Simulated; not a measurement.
# Nb2C: single points about a listed cell, part 2 of 2

Aim: see how energy, forces, stress and gap of Nb2C answer to random distortions, further strains and shifts, distortions that keep the symmetry, other functionals. Nothing is relaxed unless a step says so.

DFT PBE, scalar-relativistic, plane waves, PAW. The steps go on from the part before.

### Step 6. A change within the space group

What differs from the listed cell: strain xx, yy, zz, yz, xz, xy = +3.3, +3.3, -5.7, +0.0, +0.0, +0.0 %; atoms moved by 0.10 Å root mean square, at most 0.12 Å.

Contents of input.yaml:

```yaml
crystal:
  lattice:
    - [3.2510421083, 0.0, 0.0]
    - [-1.6255210542, 2.8154850545, 0.0]
    - [0.0, 0.0, 4.7089099626]
  atoms:
    - { symbol: Nb, position: [0.6666666667, 0.3333333333, 0.7241316568] }
    - { symbol: Nb, position: [0.3333333333, 0.6666666667, 0.2758683432] }
    - { symbol: C, position: [0.0, 0.0, 0.0] }
basis:
  ecutwfc: 420
kpoints:
  mp_grid: { grid: [15, 15, 8] }
hamiltonian:
  xc: pbe
scf:
  occupations: { method: gaussian, width: 0.1 }
output:
  forces: true
  stress: true
  eigenvalues: true
  populations: true
```

The log of the run, cut to the lines that bear on the results:

```text
Warning: RAYON_NUM_THREADS=1 ignored (pool sized by the plan → 1); use --threads N
[...]
Pseudopotentials: kind: paw
Pseudopotential: Nb, paw, valence charge 13, recommended cutoff 420 eV (normal), Nb.paw
Pseudopotential: C, paw, valence charge 4, recommended cutoff 420 eV (normal), C.paw
Functional definition: PBE
[...]
Crystal: 3 atoms, lattice volume = 43.102 Å³
Basis set: ecut = 420 eV, 867 PW (Γ), exchange–correlation on 48×48×64 points (8 copies of the dense FFT grid, shifted against one another)
Bands: 19, of which v1, the nominal top of the filled ones, is band 15 counted from 1 (14 counted from 0)
Symmetry: 12 space group operations
Space group: P-3m1 (ITA 164), of the structure as read, at distance tolerance 3.5e-5 Å
k-points: 192 of 1800
[...]
SCF iter   1: F=—  HF=-9356.410947 eV  |F-HF|=—  |Δ(HF+E_count)|=         —  Δρ=4.61e-3  dr2=1.02e-2  ethr=1.77e-3  ⟨swp⟩=5.2  Hψ=15801  notcnv=0
[...]
Free energy (F): -9356.409402 eV
[...]
E sigma→0 (E₀):  -9356.405850 eV
Entropy (-TS):   -0.007103 eV (-2.368 meV/atom)
Fermi energy:    16.766368 eV
[...]
--- Forces (eV/Å), atoms counted from 1 ---
  atom   1  Nb     0.00000000    -0.00000000     2.94202348
  atom   2  Nb    -0.00000000     0.00000000    -2.94202348
  atom   3  C      0.00000000    -0.00000000     0.00000000
[...]
--- Stress (GPa, compression-positive) ---
      -14.262050      -0.000000       0.000000
        0.000000     -14.262050      -0.000000
        0.000000      -0.000000       7.699810
  P = ⅓ Tr σ = -6.9414 GPa (-69.414 kbar)
--- Band table (eV; the first three rows and the last of 192) ---
  k-point 0: bands = ["-38.1849", "-37.9620", "-14.7434", "-14.0582", "-14.0582", "-13.8216", "-13.8216", "-13.6380", "5.3203", "11.4339", "13.8999", "13.8999", "15.1183", "16.4724", "16.4724", "17.5257", "17.7557", "17.7557", "17.9910"]
[...]
--- Löwdin populations: 3 sites ---
  site symbol       q [e]
     0     Nb     12.6379
     1     Nb     12.6379
     2      C      4.5945
  spilling = 0.004325 (of n_electrons = 30.000000)
```

Wall time 4.3 s (1 thread of an x86-64 CPU, shared host); peak memory 0.42 GiB.

Per atom:

```csv
atom,Löwdin electrons
Nb1,12.64
Nb2,12.64
C3,4.59
```

### Step 7. A distortion of lower symmetry

The change: strain xx, yy, zz, yz, xz, xy = -0.7, +1.3, +0.3, -0.3, +0.0, +0.0 %; atoms moved by 0.25 Å root mean square, at most 0.26 Å.

Contents of input.yaml:

```yaml
crystal:
  lattice:
    - [3.1261776095, 0.0, 0.0]
    - [-1.5630888048, 2.761471672, -0.0094612033]
    - [0.0, -0.0173347594, 5.0087963049]
  atoms:
    - { symbol: Nb, position: [0.7043866769, 0.3379678879, 0.7011428436] }
    - { symbol: Nb, position: [0.3664187889, 0.6620321121, 0.2988571564] }
    - { symbol: C, position: [-0.0708054658, 0.0, 0.0] }
basis:
  ecutwfc: 420
kpoints:
  mp_grid: { grid: [14, 14, 8] }
hamiltonian:
  xc: pbe
scf:
  occupations: { method: gaussian, width: 0.1 }
output:
  forces: true
  stress: true
  eigenvalues: true
```

The log of the run, cut to the lines that bear on the results:

```text
Warning: RAYON_NUM_THREADS=1 ignored (pool sized by the plan → 1); use --threads N
[...]
[... 4 set-up lines as earlier in the session ...]
[...]
Crystal: 3 atoms, lattice volume = 43.240 Å³
Basis set: ecut = 420 eV, 845 PW (Γ), exchange–correlation on 48×48×72 points (8 copies of the dense FFT grid, shifted against one another)
Bands: 19, of which v1, the nominal top of the filled ones, is band 15 counted from 1 (14 counted from 0)
[... 1 set-up line as earlier in the session ...]
Space group: C2 (ITA 5), of the structure as read, at distance tolerance 3.5e-5 Å
k-points: 429 of 1568 (time reversal used)
[...]
SCF iter   1: F=—  HF=-9355.283820 eV  |F-HF|=—  |Δ(HF+E_count)|=         —  Δρ=6.07e-3  dr2=1.54e-2  ethr=1.77e-3  ⟨swp⟩=5.1  Hψ=36234  notcnv=0
[...]
SCF iter   7: F=-9355.280559 eV  HF=-9355.280559 eV  |F-HF|=8.77e-9  |Δ(HF+E_count)|=   1.91e-8  Δρ=4.76e-6  dr2=1.60e-8  ethr=3.33e-10  ⟨swp⟩=4.1  Hψ=26011  notcnv=0
[...]
SCF converged after 7 iterations
Free energy (F): -9355.280559 eV
[...]
E sigma→0 (E₀):  -9355.276883 eV
Entropy (-TS):   -0.007353 eV (-2.451 meV/atom)
Fermi energy:    16.749426 eV
[...]
--- Forces (eV/Å), atoms counted from 1 ---
  atom   1  Nb    -0.98823913     0.11943757     4.61477368
  atom   2  Nb    -0.98823913    -0.11943757    -4.61477368
  atom   3  C      1.97647124     0.00000000     0.00000000
[...]
--- Stress (GPa, compression-positive) ---
        1.154964       0.000000       0.000000
        0.000000      -4.250664      -2.257976
        0.000000      -2.257976      -4.005285
  P = ⅓ Tr σ = -2.3670 GPa (-23.670 kbar)
--- Band table (eV; the first three rows and the last of 429) ---
  k-point 0: bands = ["-38.2606", "-37.9677", "-14.8772", "-14.0613", "-14.0613", "-13.7789", "-13.7554", "-13.6740", "5.3788", "11.5667", "14.0116", "14.6970", "15.2405", "15.6676", "16.1007", "17.0869", "17.1845", "17.9104", "17.9377"]
[...]
```

It took 12 s on 1 thread of an x86-64 CPU, shared host; peak memory 0.62 GiB.

### Step 8. Random moves and strain, cell strained

The change: strain xx, yy, zz, yz, xz, xy = +4.2, +5.8, +4.9, +0.2, +0.6, -1.0 %; atoms moved by 0.06 Å root mean square, at most 0.07 Å.

Contents of input.yaml:

```yaml
crystal:
  lattice:
    - [3.2808257229, -0.0314837364, 0.0175049575]
    - [-1.667678577, 2.9006181688, -0.0035992585]
    - [0.0277755799, 0.0094416989, 5.2400929506]
  atoms:
    - { symbol: Nb, position: [0.6404828393, 0.3274468199, 0.7483938667] }
    - { symbol: Nb, position: [0.3346063321, 0.6671544587, 0.2503170009] }
    - { symbol: C, position: [0.0249108285, 0.0053987213, 0.0012891324] }
basis:
  ecutwfc: 420
kpoints:
  mp_grid: { grid: [14, 14, 8] }
hamiltonian:
  xc: pbe
scf:
  occupations: { method: gaussian, width: 0.1 }
output:
  forces: true
  stress: true
  eigenvalues: true
```

The log of the run, cut to the lines that bear on the results:

```text
Warning: RAYON_NUM_THREADS=1 ignored (pool sized by the plan → 1); use --threads N
[...]
[... 4 set-up lines as earlier in the session ...]
[...]
Crystal: 3 atoms, lattice volume = 49.590 Å³
Basis set: ecut = 420 eV, 973 PW (Γ), exchange–correlation on 48×48×72 points (8 copies of the dense FFT grid, shifted against one another)
Bands: 19, of which v1, the nominal top of the filled ones, is band 15 counted from 1 (14 counted from 0)
[... 1 set-up line as earlier in the session ...]
Space group: P1 (ITA 1), of the structure as read, at distance tolerance 3.7e-5 Å
k-points: 788 of 1568 (time reversal used)
[...]
SCF iter   1: F=—  HF=-9356.243480 eV  |F-HF|=—  |Δ(HF+E_count)|=         —  Δρ=5.66e-3  dr2=1.71e-2  ethr=1.77e-3  ⟨swp⟩=5.3  Hψ=64137  notcnv=0
[...]
SCF iter   6: F=-9356.240581 eV  HF=-9356.240581 eV  |F-HF|=3.10e-9  |Δ(HF+E_count)|=   6.32e-8  Δρ=5.53e-6  dr2=1.54e-8  ethr=3.33e-10  ⟨swp⟩=5.2  Hψ=60492  notcnv=0
[...]
SCF converged after 6 iterations
Free energy (F): -9356.240581 eV
[...]
E sigma→0 (E₀):  -9356.237862 eV
Entropy (-TS):   -0.005438 eV (-1.813 meV/atom)
Fermi energy:    14.121612 eV
[...]
--- Forces (eV/Å), atoms counted from 1 ---
  atom   1  Nb     0.69541876     0.19848178     1.08588173
  atom   2  Nb     0.34075126     0.08743309    -1.11356493
  atom   3  C     -1.03617217    -0.28591499     0.02768669
[...]
--- Stress (GPa, compression-positive) ---
      -24.736193       1.336920      -2.167972
        1.336920     -27.903846      -0.940674
       -2.167972      -0.940674     -26.742677
  P = ⅓ Tr σ = -26.4609 GPa (-264.609 kbar)
--- Band table (eV; the first three rows and the last of 788) ---
  k-point 0: bands = ["-41.1208", "-41.0510", "-17.3741", "-16.9870", "-16.9442", "-16.9007", "-16.8875", "-16.8197", "2.9972", "9.1289", "11.2289", "11.3379", "12.0486", "14.0646", "14.3222", "14.5151", "14.6216", "14.9407", "15.6762"]
[...]
```

It took 25 s on 1 thread of an x86-64 CPU, shared host; peak memory 0.95 GiB.

### Step 9. A distortion that keeps the symmetry

The change: strain xx, yy, zz, yz, xz, xy = -1.5, -1.5, -3.0, +0.0, +0.0, +0.0 %; atoms moved by 0.03 Å root mean square, at most 0.04 Å.

Contents of input.yaml:

```yaml
crystal:
  lattice:
    - [3.1009276529, 0.0, 0.0]
    - [-1.5504638265, 2.6854821227, 0.0]
    - [0.0, 0.0, 4.8453899704]
  atoms:
    - { symbol: Nb, position: [0.6666666667, 0.3333333333, 0.7412931601] }
    - { symbol: Nb, position: [0.3333333333, 0.6666666667, 0.2587068399] }
    - { symbol: C, position: [0.0, 0.0, 0.0] }
basis:
  ecutwfc: 420
kpoints:
  mp_grid: { grid: [15, 15, 8] }
hamiltonian:
  xc: pbe
scf:
  occupations: { method: gaussian, width: 0.1 }
output:
  forces: true
  stress: true
  eigenvalues: true
  populations: true
```

The log of the run, cut to the lines that bear on the results:

```text
Warning: RAYON_NUM_THREADS=1 ignored (pool sized by the plan → 1); use --threads N
[...]
[... 4 set-up lines as earlier in the session ...]
[...]
Crystal: 3 atoms, lattice volume = 40.350 Å³
Basis set: ecut = 420 eV, 773 PW (Γ), exchange–correlation on 48×48×72 points (8 copies of the dense FFT grid, shifted against one another)
Bands: 19, of which v1, the nominal top of the filled ones, is band 15 counted from 1 (14 counted from 0)
[... 1 set-up line as earlier in the session ...]
Space group: P-3m1 (ITA 164), of the structure as read, at distance tolerance 3.4e-5 Å
k-points: 192 of 1800
[...]
SCF iter   1: F=—  HF=-9356.909404 eV  |F-HF|=—  |Δ(HF+E_count)|=         —  Δρ=6.76e-3  dr2=1.75e-2  ethr=1.77e-3  ⟨swp⟩=5.2  Hψ=16198  notcnv=0
[...]
Free energy (F): -9356.905072 eV
[...]
E sigma→0 (E₀):  -9356.901536 eV
Entropy (-TS):   -0.007072 eV (-2.357 meV/atom)
Fermi energy:    18.033694 eV
[...]
--- Forces (eV/Å), atoms counted from 1 ---
  atom   1  Nb     0.00000000     0.00000000     0.85294195
  atom   2  Nb    -0.00000000     0.00000000    -0.85294195
  atom   3  C      0.00000000    -0.00000000     0.00000000
[...]
--- Stress (GPa, compression-positive) ---
        9.598131       0.000000       0.000000
       -0.000000       9.598131      -0.000000
        0.000000      -0.000000      14.268324
  P = ⅓ Tr σ = 11.1549 GPa (111.549 kbar)
--- Band table (eV; the first three rows and the last of 192) ---
  k-point 0: bands = ["-36.7938", "-36.6073", "-13.4436", "-12.5407", "-12.5407", "-12.3862", "-12.3862", "-12.2821", "6.2591", "12.1735", "14.7183", "14.7183", "16.2177", "18.0673", "18.3147", "18.3147", "18.8504", "18.8504", "19.8850"]
[...]
--- Löwdin populations: 3 sites ---
  site symbol       q [e]
     0     Nb     12.6416
     1     Nb     12.6416
     2      C      4.5824
  spilling = 0.004479 (of n_electrons = 30.000000)
```

Wall time 4.4 s (1 thread of an x86-64 CPU, shared host); peak memory 0.42 GiB.

Per atom:

```csv
atom,Löwdin electrons
Nb1,12.64
Nb2,12.64
C3,4.58
```

### Step 10. Results

This closing draws on all 2 parts.

```
step                                             case  energy (meV/atom)  pressure (GPa)  largest force (eV/Å)  gap on the mesh (eV)
                             listed cell, run earlier                  0            -2.6                  0.30                  0.00
   2  another functional, on a distorted cell: r2SCAN                n/a            -3.1                  0.22                  0.00
   3                       a change within a subgroup            +157.9*            -7.1                  1.93                  0.00
   4             a distortion that keeps the symmetry             +774.2           -10.2                  6.38                  0.00
   5                       a change within a subgroup            +773.0*           -15.1                  6.04                  0.00
   6                  a change within the space group             +201.6            -6.9                  2.94                  0.00
   7                   a distortion of lower symmetry            +577.9*            -2.4                  4.72                  0.00
   8           random moves and strain, cell strained            +257.6*           -26.5                  1.30                  0.00
   9             a distortion that keeps the symmetry              +36.3            11.2                  0.85                  0.00
```

Energies are counted from the listed cell, with the smearing taken to zero; a star marks another k mesh, which can shift energies by itself, so starred rows don't rank against the others. Other atoms or functionals have another zero of energy (n/a). A gap of 0.00 means none on the mesh at this level.

In words: At the listed geometry the pressure is -2.6 GPa and the largest force 0.30 eV/Å: not this functional's equilibrium. The comparable points lie above the listed cell. The costliest is step 4, at 774 meV/atom. Among the distorted cells of the listed formula and level the largest force, 6.38 eV/Å, comes in step 4, shared by 2 atoms. The pressure is 11.2 GPa in the smallest cell and -26.5 GPa in the largest; between them shape and moved atoms count too. The distorted cells of the listed formula and level show no gap on the mesh.
